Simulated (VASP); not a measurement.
Runs of VASP 6.6.1 on Al2O3. It takes space group R-3 (No. 148, trigonal). The conventional cell has a = 4.798 Å, b = 4.798 Å, c = 13.388 Å, α = 90.00°, β = 90.00°, γ = 120.00°. Al (site symmetry 3) has 6 O at 1.83 to 2.00 Å as nearest neighbours. Al (site symmetry -3) is surrounded by 6 O at 1.92 Å. Al (site symmetry -3) has 6 O at 1.91 Å as nearest neighbours. O (site symmetry 1) is surrounded by 4 Al at 1.83 to 2.00 Å. Measurements of this composition are mostly on another form, of space group No. 167.

```csv
task,potentials or basis,cell,cutoff (eV),gap on the mesh (eV),pressure (GPa),relaxed volume (Å³/atom),largest force (eV/Å)
relaxation of cell and atoms,"VASP PAW PBE potentials, release 64 (Al_GW, O_GW)",relaxed,680,5.71,0.0,(a),-
relaxation of cell and atoms,"VASP PAW PBE potentials, release 64 (Al, O)",relaxed,600,5.67,-0.1,9.20,0.02
relaxation of cell and atoms,"VASP PAW PBE potentials, release 64 (Al, O)",relaxed,580,5.67,0.0,9.20,0.02
band structure,"VASP PAW PBE potentials, release 64 (Al, O)",as given,520,6.07,8.0,-,0.25
band structure,"VASP PAW PBE potentials, release 64 (Al, O)",as given,500,6.07,7.9,-,0.25
```

Alike in all rows: level PBE; no spin polarisation; k mesh 7 × 7 × 7; smearing fermi-dirac 0.05 eV.

Q: Estimate the missing entries.

A: (a) 9.17.

Caveats: an odd mesh through Γ misses points on the zone boundary, where band edges often lie (some runs).

Wall times with 10 atoms in the input: PBE band structure (2 runs), 4.3 to 5.2 min each; PBE cell relaxation (3 runs), 6.4 to 15 min each. They ran on one MPI rank of Intel Xeon 6975P-C (Granite Rapids). Launch command: `mpirun -np 1 vasp_std > vasp.out`. This isn't a like-for-like benchmark. The hosts were shared, so the times are rough.
